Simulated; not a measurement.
## InP across functionals

```
CELL_PARAMETERS angstrom
0.00000 2.93050 2.93050
2.93050 0.00000 2.93050
2.93050 2.93050 0.00000
ATOMIC_POSITIONS crystal
In 0.00000 0.00000 0.00000
P 0.75000 0.75000 0.75000
```

Atom numbers follow the list: In1, P2.

The cell is COD entry 1010146, as deposited and not checked against the literature; nothing was relaxed. It is an old determination, and later ones may differ.

Spin–orbit coupling is left out, though it moves levels of the heavy atoms by tenths of an eV or more.

One fixed cell is solved with several functionals by all-electron LAPW, scalar-relativistically. A positive pressure means that the functional wants a larger cell.

Numerical set-up: a Γ-centred 11×11×11 k mesh, Fermi–Dirac smearing of 0.03 eV, basis error target 0.25 meV/atom, no spin polarisation.

One of the runs gave P (GPa) = -1.19, gap over the k mesh and a high-symmetry path (eV) = 0.48, lowest level at Γ above −25 eV, from the valence-band top or, without a gap, the Fermi level (eV) = -14.17. Which setting was it?
A. r²SCAN
B. PBE
C. LDA
D. PBEsol

C. The full set:
```
setting  P (GPa)  gap over the k mesh and a high-symmetry path (eV)  lowest level at Γ above −25 eV, from the valence-band top or, without a gap, the Fermi level (eV)
    PBE     3.34                                               0.71                                                                                             -14.19
    LDA    -1.19                                               0.48                                                                                             -14.17
 PBEsol     0.60                                               0.62                                                                                             -14.16
 r²SCAN     1.68                                               1.16                                                                                             -14.72
```

Run times: 4 timed runs behind this (inputs of 2 atoms) needed 29 to 38 s of wall time each, on one thread of Arm Neoverse V1 (where recorded). Launch command: `dft run input.yaml --threads 1 --pin off --max-ram 2048MiB --backend cpu --events-out ev --progress --plain --runs-dir out`. Some hosts were shared, and the program was a development build.
